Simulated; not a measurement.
Density of states of NbSb₂ (C2/m, a = 10.228 Å, b = 3.615 Å, c = 8.311 Å, α = 90.00°, β = 120.04°, γ = 90.00°), in states per eV and primitive cell, averaged over bins of 0.5 eV. Theory: DFT PBEsol, scalar-relativistic, plane waves, PAW.

Settings: cutoff 420 eV, Γ-centred mesh 10×10×6 on the computed 6-atom cell, Gaussian smearing of 0.10 eV; no spin polarisation.

The cell is relaxed at this level. The states (both spins) are summed by tetrahedra on a 15×15×9 mesh at the self-consistent density. Energies are bin centres; the table starts no lower than −8 eV and ends at 6 eV, or lower where the solved bands end.

It is a metal at this level.

```csv
E − E_F (eV),total,Nb 4d,Sb 5p,Sb 5s,Nb 5s
-7.80,0.73,0.09,0.08,0.53,0.01
-7.30,0.36,0.05,0.02,0.28,0.01
-6.80,0.00,0.00,0.00,0.00,0.00
-6.30,0.00,0.00,0.00,0.00,0.00
-5.80,0.28,0.04,0.19,0.00,0.03
-5.30,2.53,0.44,1.82,0.08,0.15
-4.80,3.30,0.62,2.26,0.18,0.18
-4.30,2.91,0.59,1.94,0.22,0.11
-3.80,2.79,0.60,1.86,0.19,0.10
-3.30,3.38,0.89,2.05,0.23,0.14
-2.80,4.05,1.35,2.28,0.22,0.11
-2.30,4.98,1.88,2.71,0.19,0.09
-1.80,7.22,3.60,3.23,0.16,0.06
-1.30,6.01,3.03,2.67,0.10,0.05
-0.80,4.61,2.50,1.90,0.07,0.03
-0.30,1.88,1.15,0.65,0.04,0.01
0.20,1.32,0.97,0.26,0.06,0.00
0.70,3.44,2.41,0.69,0.20,0.03
1.20,4.02,2.29,1.15,0.36,0.05
1.70,5.42,3.15,1.34,0.64,0.06
2.20,4.58,2.64,1.22,0.42,0.09
2.70,4.97,2.55,1.65,0.38,0.11
3.20,3.68,1.38,1.72,0.20,0.08
3.70,3.84,1.30,1.88,0.13,0.13
4.20,5.10,1.43,2.68,0.11,0.27
4.70,5.10,1.19,2.64,0.11,0.47
5.20,3.91,0.77,1.86,0.10,0.47
5.70,2.25,0.25,0.68,0.06,0.45
```

The columns after the total are the main Löwdin projections on the occupied valence shells of the potentials; 2 others are left out. The rest of the total lies in those, in shells that are empty in the free atom, which aren't projected, and between the atoms.

Spin-orbit coupling is left out, which matters for the bands of heavy elements.

Cost: 3 timed runs behind this needed 1 to 90 s of wall time each, on 2 to 4 threads of Intel Xeon 6975P-C (Granite Rapids), where recorded. Among them: PBEsol single point, 90 s on 2 threads. Launch command of the longest: `dft run input.yaml --threads 2 --pin off --max-ram 5120MiB --backend cpu --events-out ev --progress --plain --runs-dir out`. Some hosts were shared with other jobs. The program was a development build.
